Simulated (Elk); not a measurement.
# NbB2 (P6/mmm) in Elk: settings compared

One crystal, NbB2, is run at these levels: TB-mBJ, PBEsol, LDA; tasks: bands dos, band structure.

Program: Elk 11.2.3 (patched build). These are calculated values, not measurements. Logs are shortened: lines on timing, memory, paths and dates and some standing lists are left out, and cuts for length are marked.

**1. The crystal as given**

Symmetry: P6/mmm, No. 191, hexagonal system. Conventional cell: a = 3.086 Å, b = 3.086 Å, c = 3.306 Å, α = 90.00°, β = 90.00°, γ = 120.00°. Around Nb (site symmetry 6/mmm) lie 12 B at 2.43 Å. B (site symmetry -6m2) is surrounded by 3 B at 1.78 Å.

**2. Bands dos, TB-mBJ**

File elk.in:

```
tasks
  0
  21
  10

xctype
  100 208 12

rgkmax
  8.0

gmaxvr
  14.0

lmaxapw
  10

lmaxo
  10

nrmtscf
  1.5

nempty
  8

epsengy
  1e-05

maxscl
  120

stype
  3

swidth
  0.001837466

mixtype
  1

beta0
  0.15

metagga
  .true.

wplot
  200 100 1
  -0.6 0.5

plot1d
  8 80
  0.0 0.0 0.0
  0.5 0.0 0.0
  0.3333333333 0.3333333333 0.0
  0.0 0.0 0.0
  0.0 0.0 0.5
  0.5 0.0 0.5
  0.3333333333 0.3333333333 0.5
  0.0 0.0 0.5

sppath
  './'

avec
  5.83169482060 0.00000000000 0.00000000000
  -2.91584741030 5.05039586179 0.00000000000
  0.00000000000 0.00000000000 6.24743456801

atoms
  2
  'Nb.in'
  1
  0.0000000000 0.0000000000 0.0000000000   0.000 0.000 0.000
  'B.in'
  2
  0.6666666667 0.3333333333 0.5000000000   0.000 0.000 0.000
  0.3333333333 0.6666666667 0.5000000000   0.000 0.000 0.000

ngridk
  10 10 8
```

File Nb.in:

```
 'Nb'                                       : spsymb
 'niobium'                                  : spname
  -41.0000                                  : spzn
   169357.9704                              : spmass
  0.312348E-06    2.3100    48.5558    600    : rminsp, rmt, rmaxsp, nrmt
  15                                        : nstsp
   1   0   1   2.00000  T                   : nsp, lsp, ksp, occsp, spcore
   2   0   1   2.00000  T
   2   1   1   2.00000  T
   2   1   2   4.00000  T
   3   0   1   2.00000  T
   3   1   1   2.00000  T
   3   1   2   4.00000  T
   3   2   2   4.00000  T
   3   2   3   6.00000  T
   4   0   1   2.00000  F
   4   1   1   2.00000  F
   4   1   2   4.00000  F
   4   2   2   3.00000  F
   4   2   3   1.00000  F
   5   0   1   1.00000  F
   1                                        : apword
    0.1500   0  F                           : apwe0, apwdm, apwve
   0                                        : nlx
   6                                        : nlorb
   0   2                                    : lorbl, lorbord
    0.1500   0  F                           : lorbe0, lorbdm, lorbve
    0.1500   1  F
   1   2                                    : lorbl, lorbord
    0.1500   0  F                           : lorbe0, lorbdm, lorbve
    0.1500   1  F
   2   2                                    : lorbl, lorbord
    0.1500   0  F                           : lorbe0, lorbdm, lorbve
    0.1500   1  F
   0   2                                    : lorbl, lorbord
    0.1500   0  F                           : lorbe0, lorbdm, lorbve
   -2.1446   0  T
   1   2                                    : lorbl, lorbord
    0.1500   0  F                           : lorbe0, lorbdm, lorbve
   -1.2440   0  T
   2   2                                    : lorbl, lorbord
    0.1500   0  F                           : lorbe0, lorbdm, lorbve
   -0.1141   0  T
```

File B.in:

```
 'B'                                        : spsymb
 'boron'                                    : spname
  -5.00000                                  : spzn
   19707.24742                              : spmass
  0.894427E-06    1.6000    45.4840    300    : rminsp, rmt, rmaxsp, nrmt
   3                                        : nstsp
   1   0   1   2.00000  T                   : nsp, lsp, ksp, occsp, spcore
   2   0   1   2.00000  F
   2   1   1   1.00000  F
   1                                        : apword
    0.1500   0  F                           : apwe0, apwdm, apwve
   0                                        : nlx
   2                                        : nlorb
   0   2                                    : lorbl, lorbord
    0.1500   0  F                           : lorbe0, lorbdm, lorbve
    0.1500   1  F
   1   2                                    : lorbl, lorbord
    0.1500   0  F                           : lorbe0, lorbdm, lorbve
    0.1500   1  F
```

Potentials or basis: APW+lo.

On the command line:

```bash
OMP_NUM_THREADS=4 elk
```

INFO.OUT:

```text
┌─────────────────────────┐
│ Elk code version 11.2.3 │
└─────────────────────────┘

All units are atomic (Hartree, Bohr, etc.)

┌─────────────────────────────────────────────────┐
│ Ground-state run starting from atomic densities │
└─────────────────────────────────────────────────┘

Lattice vectors :
   5.831694821       0.000000000       0.000000000
  -2.915847410       5.050395862       0.000000000
   0.000000000       0.000000000       6.247434568

Reciprocal lattice vectors :
   1.077420116      0.6220487937      -0.000000000
   0.000000000       1.244097587       0.000000000
   0.000000000      -0.000000000       1.005722467

Unit cell volume      :    184.0017381
Brillouin zone volume :    1.348086252

Muffin-tin inner radius fraction :   0.1000000000E-01

Nuclei treated as point charges

Species : 1 (Nb)
 parameters loaded from : Nb.in
 name : niobium
 nuclear charge    :   -41.00000000
 electronic charge :    41.00000000
 atomic mass :    169357.9704
 muffin-tin radius :    2.310000000
 number of radial points in muffin-tin :   1797
 inner part over the whole radius :   0.9999346948E-02
 number on inner part of muffin-tin    :   1182
 approximate nuclear radius :   0.8268951942E-04
 number of mesh points to nuclear radius :    430
 atomic positions (lattice), magnetic fields (Cartesian) :
  1 :   0.00000000  0.00000000  0.00000000    0.00000000  0.00000000  0.00000000

Species : 2 (B)
 parameters loaded from : B.in
 name : boron
 nuclear charge    :   -5.000000000
 electronic charge :    5.000000000
 atomic mass :    19707.24742
 muffin-tin radius :    1.600000000
 number of radial points in muffin-tin :    897
 inner part over the whole radius :   0.9916261169E-02
 number on inner part of muffin-tin    :    581
 approximate nuclear radius :   0.4534157419E-04
 number of mesh points to nuclear radius :    180
 atomic positions (lattice), magnetic fields (Cartesian) :
  1 :  -0.33333333  0.33333333  0.50000000    0.00000000  0.00000000  0.00000000
  2 :   0.33333333 -0.33333333  0.50000000    0.00000000  0.00000000  0.00000000

Total number of atoms per unit cell :    3
Total muffin-tin volume :    85.94723524
 ratio of muffin-tin to unit cell volume :   0.4671001269

Spin treatment :
 spin-unpolarised

[... 76 lines left out ...]
 electron-nuclear            :     -8594.3081716400
 Madelung                    :     -4779.7699860936
 xc potential                :     -311.47480461334
 exchange                    :      0.0000000000000
 correlation                 :      0.0000000000000
 electron entropic           :    -0.55708081350206E-03
 total energy                :     -3794.9481067204
[... 11 lines left out ...]
 valence                     :    19.00000000
 interstitial                :    3.800810723
 muffin-tins (core leakage)
  species : 1 (Nb)
   atom 1                    :    39.56162781     (  0.1594476824E-05)
  species : 2 (B)
   atom 1                    :    3.818780734     (  0.1523576723E-03)
   atom 2                    :    3.818780734     (  0.1523576723E-03)
 total in muffin-tins        :    47.19918928
 total calculated charge     :    50.99969106
 total charge                :    51.00000000
 error                       :   0.3089355828E-03

Tran-Blaha '09 constant c :    1.210801552

┌─────────────────┐
│ Loop number : 2 │
└─────────────────┘

Energies :
 Fermi                       :     0.18402038810870
 sum of occupied eigenvalues :     -2348.9145322457
 electron kinetic            :      4022.7492265187
 core electron kinetic       :      3933.4353330024
 Coulomb                     :     -7801.8702899323
 Coulomb potential           :     -6151.4449244066
 nuclear-nuclear             :     -487.10306247234
 electron-nuclear            :     -8486.9057816364
 Madelung                    :     -4726.1478277290
 xc potential                :     -220.21883435781
 exchange                    :      0.0000000000000
 correlation                 :      0.0000000000000
 electron entropic           :    -0.29041312923567E-03
 total energy                :     -3779.1213538267
[... 11 lines left out ...]
 valence                     :    19.00000000
 interstitial                :    4.657142209
 muffin-tins (core leakage)
  species : 1 (Nb)
   atom 1                    :    38.37182023     (  0.4039008065E-05)
  species : 2 (B)
   atom 1                    :    3.985518780     (  0.1770172969E-03)
   atom 2                    :    3.985518780     (  0.1770172969E-03)
 total in muffin-tins        :    46.34285779
 total calculated charge     :    50.99964006
 total charge                :    51.00000000
 error                       :   0.3599375872E-03

Tran-Blaha '09 constant c :    1.153869854

RMS change in Kohn-Sham potential (target) :    157.8574221     (   1000000.000    )
Absolute change in total energy (target)   :    15.82675289     (  0.1000000000E-05)

[... 32 loops left out; their totals and residuals stand in TOTENERGY.OUT and RMSDVS.OUT ...]

┌──────────────────┐
│ Loop number : 35 │
└──────────────────┘

Energies :
 Fermi                       :     0.54962363023341
 sum of occupied eigenvalues :     -2288.0957325159
 electron kinetic            :      4005.4695984048
 core electron kinetic       :      3918.6623277846
 Coulomb                     :     -7748.2602225229
 Coulomb potential           :     -6120.5768943000
 nuclear-nuclear             :     -487.10306247234
 electron-nuclear            :     -8411.1350124040
 Madelung                    :     -4687.9717753729
 xc potential                :     -172.98843662067
 exchange                    :      0.0000000000000
 correlation                 :      0.0000000000000
 electron entropic           :    -0.37329058874842E-03
 total energy                :     -3742.7909974087
[... 11 lines left out ...]
 valence                     :    19.00000000
 interstitial                :    5.212625844
 muffin-tins (core leakage)
  species : 1 (Nb)
   atom 1                    :    38.60185818     (  0.7772066851E-05)
  species : 2 (B)
   atom 1                    :    3.592757987     (  0.2366682664E-03)
   atom 2                    :    3.592757987     (  0.2366682664E-03)
 total in muffin-tins        :    45.78737416
 total calculated charge     :    50.99951748
 total charge                :    51.00000000
 error                       :   0.4825211254E-03

Tran-Blaha '09 constant c :    1.077586152

RMS change in Kohn-Sham potential (target) :   0.9380830078E-02 (   1000000.000    )
Absolute change in total energy (target)   :   0.6885074981E-06 (  0.1000000000E-05)

Convergence targets achieved

┌──────────────────┐
│ Loop number : 36 │
└──────────────────┘

Energies :
 Fermi                       :     0.54962362855150
 sum of occupied eigenvalues :     -2288.0957333842
 electron kinetic            :      4005.4695992514
 core electron kinetic       :      3918.6623282999
 Coulomb                     :     -7748.2602237852
 Coulomb potential           :     -6120.5768953256
 nuclear-nuclear             :     -487.10306247234
 electron-nuclear            :     -8411.1350150544
 Madelung                    :     -4687.9717761224
 xc potential                :     -172.98843731002
 exchange                    :      0.0000000000000
 correlation                 :      0.0000000000000
 electron entropic           :    -0.37329060135621E-03
 total energy                :     -3742.7909978244
[... 11 lines left out ...]
 valence                     :    19.00000000
 interstitial                :    5.212625844
 muffin-tins (core leakage)
  species : 1 (Nb)
   atom 1                    :    38.60185824     (  0.7772066489E-05)
  species : 2 (B)
   atom 1                    :    3.592757958     (  0.2366682730E-03)
   atom 2                    :    3.592757958     (  0.2366682730E-03)
 total in muffin-tins        :    45.78737416
 total calculated charge     :    50.99951748
 total charge                :    51.00000000
 error                       :   0.4825211372E-03

Tran-Blaha '09 constant c :    1.077586152

┌──────────────────────────────┐
│ Self-consistent loop stopped │
└──────────────────────────────┘

Warning : core states of species 2 leak from the muffin-tin :   0.2366682730E-03

Wrote STATE.OUT
```

Wall time 4.7 min (4 threads of Intel Xeon Platinum 8375C at 2.90GHz (Ice Lake), shared host); peak memory 0.39 GiB.

What came out:

- Band gap along the path: none (metal or under the smearing width)
- Density of states at the Fermi level: 1.29 states/eV per cell

Levels at the corners of the path, in eV from the Fermi level:
| point | band 6 | band 7 | band 8 | band 9 | band 10 | band 11 | band 12 | band 13 |
| --- | --- | --- | --- | --- | --- | --- | --- | --- |
| Γ | -4.41 | -4.41 | -4.20 | -3.00 | 1.19 | 1.19 | 3.14 | 3.14 |
| M | -9.97 | -5.22 | -4.40 | -4.32 | 0.25 | 2.06 | 2.56 | 3.17 |
| K | -9.27 | -8.51 | -3.78 | -3.78 | 0.08 | 0.08 | 1.11 | 7.62 |
| Γ | -4.41 | -4.41 | -4.20 | -3.00 | 1.19 | 1.19 | 3.14 | 3.14 |
| A | -8.45 | -2.07 | -2.07 | -1.75 | -1.75 | -1.18 | -1.18 | 0.67 |
| L | -8.29 | -6.36 | -5.73 | -3.19 | 2.14 | 2.90 | 3.92 | 4.99 |
| H | -10.36 | -6.21 | -4.19 | -4.19 | 2.20 | 4.59 | 4.59 | 5.18 |
| A | -8.45 | -2.07 | -2.07 | -1.75 | -1.75 | -1.18 | -1.18 | 0.67 |

States per cell in windows of 1 eV (zero at the Fermi level; states under -8 eV left out):
| from (eV) | total | Nb1_d | B2_p | B3_p | B2_s | B3_s | Nb1_p |
| --- | --- | --- | --- | --- | --- | --- | --- |
| -8.0 | 0.66 | 0.07 | 0.08 | 0.08 | 0.03 | 0.03 | 0.01 |
| -7.0 | 1.17 | 0.15 | 0.18 | 0.18 | 0.02 | 0.02 | 0.03 |
| -6.0 | 1.10 | 0.21 | 0.15 | 0.15 | 0.01 | 0.01 | 0.03 |
| -5.0 | 2.10 | 0.51 | 0.26 | 0.26 | 0.01 | 0.01 | 0.07 |
| -4.0 | 1.41 | 0.49 | 0.11 | 0.11 | 0.00 | 0.00 | 0.04 |
| -3.0 | 0.42 | 0.20 | 0.02 | 0.02 | 0.00 | 0.00 | 0.00 |
| -2.0 | 0.24 | 0.13 | 0.01 | 0.01 | 0.00 | 0.00 | 0.00 |
| -1.0 | 0.84 | 0.48 | 0.04 | 0.04 | 0.00 | 0.00 | 0.00 |
| 0.0 | 1.12 | 0.63 | 0.06 | 0.06 | 0.01 | 0.01 | 0.01 |
| 1.0 | 1.58 | 0.96 | 0.08 | 0.08 | 0.01 | 0.01 | 0.01 |
| 2.0 | 2.06 | 1.36 | 0.10 | 0.10 | 0.02 | 0.02 | 0.01 |
| 3.0 | 1.03 | 0.58 | 0.06 | 0.06 | 0.03 | 0.03 | 0.01 |
| 4.0 | 0.83 | 0.41 | 0.06 | 0.06 | 0.02 | 0.02 | 0.01 |
| 5.0 | 1.29 | 0.44 | 0.13 | 0.13 | 0.05 | 0.05 | 0.02 |
| 6.0 | 1.09 | 0.29 | 0.12 | 0.12 | 0.04 | 0.04 | 0.02 |
| 7.0 | 1.27 | 0.29 | 0.13 | 0.13 | 0.06 | 0.06 | 0.03 |

Caveat: this is a model potential without an energy functional, so only levels have meaning; some core charge leaks from the spheres.

[end of part 1 of 2]
